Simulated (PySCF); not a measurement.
Write a Python script for PySCF 2.14.0 that does the following.

* Task: density of states
* Functional: PBEsol
* Potentials or basis: DZVP-MOLOPT-SR/GTH-PBE (potentials made for PBE)
* k mesh: 8 × 8 × 5
* Occupations: fermi-dirac, width 0.05 eV
* Spin: no spin polarisation
* Symmetry: yes
* Density cutoff: 50 Ha
* Exponents discarded below (exp_to_discard): 0.02 1/bohr^2
* Potentials: Ba GTH-PBE-q10, Si GTH-PBE-q4
* Gaussian width of the DOS: 0.15 eV
* conv_tol: 1e-07 Ha
* max_cycle: 60
* Coulomb method: multigrid

The system is BaSi2.

```
Ba Si
1.0
     4.06203    0.00000    0.00000
    -2.03101    3.51782    0.00000
     0.00000    0.00000    5.40911
Ba Si
1 2
Direct
  0.00000 0.00000 0.00000
  0.33333 0.66667 0.43576
  0.66667 0.33333 0.56424
```

The cell is a database's computed one.

One way to write it, as run:

run.py

```python
import json
import numpy as np
from pyscf.pbc import gto, scf, dft, df

cell = gto.Cell()
cell.a = '''
  4.0620253061    0.0000000000    0.0000000000
 -2.0310126531    3.5178171059    0.0000000000
  0.0000000000    0.0000000000    5.4091081100'''
cell.atom = '''
Ba   0.0000000000    0.0000000000    0.0000000000
Si  -0.0000000002    2.3452114041    2.3570953978
Si   2.0310126532    1.1726057018    3.0520127122'''
cell.unit = 'A'
cell.basis = {'Ba': 'DZVP-MOLOPT-SR-GTH-q10', 'Si': 'DZVP-MOLOPT-SR-GTH-q4'}
cell.pseudo = {'Ba': 'GTH-PBE-q10', 'Si': 'GTH-PBE-q4'}
cell.ke_cutoff = 50  # hartree
cell.exp_to_discard = 0.02
cell.precision = 1e-08
cell.space_group_symmetry = True
cell.symmorphic = False
cell.max_memory = 2940  # MB
cell.verbose = 4
cell.build()

res = {}
kpts = cell.make_kpts([8, 8, 5], space_group_symmetry=True, time_reversal_symmetry=True)
cell.space_group_symmetry = False  # the mesh holds the operations; no search on the supercells of the integral code
mf = dft.KRKS(cell, kpts, xc='pbesol')
mf = mf.multigrid_numint()
mf = mf.smearing(sigma=0.00183747, method='fermi')  # hartree
mf.conv_tol = 1e-07
mf.max_cycle = 60

mf.kernel()
res.update(converged=bool(mf.converged), e_tot=mf.e_tot, nelec=cell.nelectron, nao=cell.nao, mesh=list(map(int, cell.mesh)), a=cell.lattice_vectors().tolist(), coords=cell.atom_coords().tolist(),
           mo_energy=[np.real(x).tolist() for x in mf.mo_energy], mo_occ=[np.real(x).tolist() for x in mf.mo_occ])
res.update(e_free=mf.e_free, e_zero=mf.e_zero)
res.update(kpts=kpts.kpts_scaled_ibz.tolist(), weights=kpts.weights_ibz.tolist())
res['parts'] = {k: float(np.real(v)) for k, v in mf.scf_summary.items() if np.isscalar(v)}
json.dump(res, open('results.json', 'w'))
if not mf.converged:
    raise SystemExit('SCF not converged')

print('levels (eV)')
for i, kp in enumerate(res['kpts'][:40]):
    print('k %7.4f %7.4f %7.4f  ' % tuple(kp), ' '.join('%.3f' % (x * 27.211386) for x in res['mo_energy'][i][:14]))

mf = mf.to_khf()  # unfold to the whole mesh
kpts = mf.kpts
# Mulliken populations
dm, s = np.asarray(mf.make_rdm1()), np.asarray(mf.get_ovlp())
sites = cell.aoslice_by_atom()[:, 2:]
tot = np.einsum('kij,kji->i', dm, s).real / len(kpts)
res['mulliken'] = [cell.atom_charge(i) - tot[a0:a1].sum() for i, (a0, a1) in enumerate(sites)]
print('Mulliken charges', np.round(res['mulliken'], 5))

# density of states, Gaussians of 0.15 eV
e = np.asarray(mf.mo_energy).real.reshape(1, -1) * 27.211386
ef = mf.get_fermi()
ef = np.max(ef) * 27.211386
x = np.arange(-15, 10.01, 0.1) + round(ef, 1)
dos = np.exp(-((x[:, None, None] - e) / 0.15) ** 2 / 2).sum(-1).T / (0.15 * np.sqrt(2 * np.pi) * len(kpts)) * 2
res.update(dos_e=x.tolist(), dos=dos.tolist())
for a, b in zip(x[::5], dos.T[::5]):
    print('%8.2f' % a, ' '.join('%9.4f' % y for y in b))

# density on a uniform mesh
grids = dft.gen_grid.UniformGrids(cell)
grids.mesh = [23, 23, 29]
grids.build()
ni = dft.numint.KNumInt()
rho = [ni.get_rho(cell, x, grids, kpts) for x in [dm]]
np.save('rho.npy', np.reshape(rho, (-1, *grids.mesh)))
res['done'] = True
json.dump(res, open('results.json', 'w'))
```

Potentials or basis: DZVP-MOLOPT-SR/GTH-PBE (potentials made for PBE).

The run is started by

```sh
$ OMP_NUM_THREADS=2 python -u run.py > log
```

Results of the run:

```
Band gap on the k mesh : none (metal or under the smearing width)
Mulliken charges       : Ba +0.82; Si -0.41 e
```

Caveat: Mulliken charges move with the basis; the basis of atomic orbitals isn't converged, which shifts pressures, moduli and gaps.

It took 11 min on 2 threads of Intel(R) Xeon(R) Processor @ 2.50GHz (Skylake/Cascade Lake), with other jobs on the host, peak memory 2.7 GiB.
